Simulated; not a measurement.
The calculation used DFT PBE, scalar-relativistic, plane waves, PAW. All cells share a 420 eV cutoff and Γ-centred k meshes spaced at most about 0.3 Å⁻¹ (2π included). No spin polarisation.

Each guess is relaxed in cell and atoms at zero pressure, on a coarse mesh first where it starts far from rest and then on a converged one. The steps can't lower the symmetry of the start, but it can rise. Energies are static (0 K, no zero-point motion).

This guess for SnO2 isn't its lowest structure:

```cif
data_structure
_symmetry_space_group_name_H-M 'P4mm'
_symmetry_Int_Tables_number 99
_cell_length_a 3.1774
_cell_length_b 3.1774
_cell_length_c 4.3705
_cell_angle_alpha 90.000
_cell_angle_beta 90.000
_cell_angle_gamma 90.000
_cell_volume 44.12
loop_
_atom_site_label
_atom_site_type_symbol
_atom_site_symmetry_multiplicity
_atom_site_Wyckoff_symbol
_atom_site_fract_x
_atom_site_fract_y
_atom_site_fract_z
_atom_site_occupancy
Sn1 Sn 1 a 0.00000 0.00000 0.36378 1
O1 O 1 b 0.50000 0.50000 0.34067 1
O2 O 1 b 0.50000 0.50000 0.06214 1
```

Problem. Where does the relaxation end?

Solution. P4mm at 14.7 Å³/atom → P4/mmm at 20.7 Å³/atom. Conventional cell: a = 3.470 Å, c = 5.145 Å. Sn is surrounded by 8 O at 2.57 Å; O is surrounded by 1 O at 1.52 Å and 4 Sn at 2.57 Å.

```cif
data_structure
_symmetry_space_group_name_H-M 'P4/mmm'
_symmetry_Int_Tables_number 123
_cell_length_a 3.4700
_cell_length_b 3.4700
_cell_length_c 5.1452
_cell_angle_alpha 90.000
_cell_angle_beta 90.000
_cell_angle_gamma 90.000
_cell_volume 61.95
loop_
_atom_site_label
_atom_site_type_symbol
_atom_site_symmetry_multiplicity
_atom_site_Wyckoff_symbol
_atom_site_fract_x
_atom_site_fract_y
_atom_site_fract_z
_atom_site_occupancy
Sn1 Sn 1 a 0.00000 0.00000 0.00000 1
O1 O 2 h 0.50000 0.50000 0.14773 1
```

Problem. How far does this end lie above the lowest form of SnO2 relaxed in the same way, and what is that form?

Solution. It lies 1.32 eV/atom above the lowest of the 10 forms computed, a structure that the Crystallography Open Database (COD) lists, of the rutile type. Space group P4_2/mnm (No. 136), tetragonal, a = 4.827 Å, c = 3.238 Å. Around Sn lie 6 O at 2.09 Å; O is surrounded by 3 Sn at 2.09 Å. That form has 12.6 Å³/atom and a gap of 0.68 eV on its mesh; the guess's end has 0.65 eV. Counting O atoms around Sn (those within 1.25 times the shortest such distance or 1.15 times the sum of covalent radii; the shortest distance is added where it is long for a bond), the guess's end has Sn 8 from 2.6 Å and the lowest form has Sn 6. The guess's end holds O–O pairs (shortest 1.52 Å, as in peroxide); in the lowest form the shortest O–O distance is 2.64 Å.

Weakly bound directions are ill-defined at this level, which has no dispersion term (P4/mmm), and this can change margins and order among such cells. Kohn–Sham gaps at this level usually fall short of measured ones. Some types were kept out of the candidates beforehand, so the set may lack a known form.
